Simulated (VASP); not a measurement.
Input of a VASP 6.6.1 run:

Contents of INCAR:

```
SYSTEM = ZrB
ALGO = Normal
EDIFF = 1E-7
ENCUT = 520
GGA = PS
ISIF = 2
ISMEAR = 0
LASPH = .True.
LCHARG = .False.
LREAL = .False.
LWAVE = .False.
NBANDS = 14
NELM = 80
PREC = Accurate
SIGMA = 0.1
```

The input KPOINTS:

```
k-points
0
Gamma
  6 6 6
  0 0 0
```

Contents of POSCAR:

```
ZrB
1.0
    0.0000000000      2.3250000000      2.3250000000
    2.3250000000      0.0000000000      2.3250000000
    2.3250000000      2.3250000000      0.0000000000
Zr B
1 1
Direct
    0.0000000000      0.0000000000      0.0000000000
    0.5000000000      0.5000000000      0.5000000000
```

Potentials or basis: VASP PAW PBE potentials, release 64 (Zr_sv, B).

Launch:

```console
$ cat potpaw_PBE.64/Zr_sv/POTCAR potpaw_PBE.64/B/POTCAR > POTCAR
$ mpirun -np 1 vasp_std > vasp.out
```

**Question.** Predict the band gap on the k mesh.

**Answer.** None (metal or under the smearing width).

**Question.** What does it give for the pressure?

**Answer.** 29.8 GPa.

Caveat: the k mesh is coarse (spacing up to 0.39 Å⁻¹), so the values aren't converged; the pressure on the cell as given is tens of GPa; the PAW data sets were made with another functional, which shifts forces and pressure a little.

The PBEsol single point behind this (2 atoms in its input) needed 4.6 s of wall time on one MPI rank of Intel Xeon Platinum 8488C (Sapphire Rapids). The host was shared with other jobs.
